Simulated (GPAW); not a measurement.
The system is ScF3.

```
CELL_PARAMETERS angstrom
4.01245 0.00000 0.00000
0.00000 4.01245 0.00000
0.00000 0.00000 4.01245
ATOMIC_POSITIONS crystal
Sc 0.00000 0.00000 0.00000
F 0.00000 0.00000 0.50000
F 0.00000 0.50000 0.00000
F 0.50000 0.00000 0.00000
```

Base run:

- Program: GPAW 26.7.0
- Functional: SCAN
- Potentials or basis: GPAW PAW data sets (gpaw-data 1.2.1)
- Cutoff: 800 eV
- Basis: pw
- k mesh: 6 × 6 × 6
- Occupations: fermi-dirac, width 0.05 eV
- Spin: no spin polarisation

Its results: band gap on the k mesh 7.12 eV, indirect (least direct gap 7.64 eV); pressure -0.8 GPa.

**Question.** After a change of settings the same cell gave: band gap on the k mesh 7.02 eV, indirect (least direct gap 7.54 eV); pressure -0.9 GPa. Which change was it?
A. functional from SCAN to BLYP; potentials or basis from GPAW PAW data sets (gpaw-data 1.2.1) to PAW data sets generated in the run's folder for this functional
B. functional from SCAN to rSCAN
C. functional from SCAN to LDA; potentials or basis from GPAW PAW data sets (gpaw-data 1.2.1) to the program's PAW data sets (release 1.2.1) made for this functional

**Answer.** B.

Caveats: the PAW data sets were made with another functional, which shifts forces and pressure a little.

Not every run made on this cell is shown here.

Timing: 5 timed runs behind this (inputs of 4 atoms) needed 94 s to 6.7 min of wall time each (median 2.9 min), on one thread of various AMD EPYC, Arm Neoverse and Intel Xeon processors. Of these: BLYP band structure, 94 s; LDA band structure, 2.5 min; rSCAN band structure, 2.9 min; SCAN band structure, 6.7 min. Each time covers all that its run computed. The hosts were shared, so the times are rough.
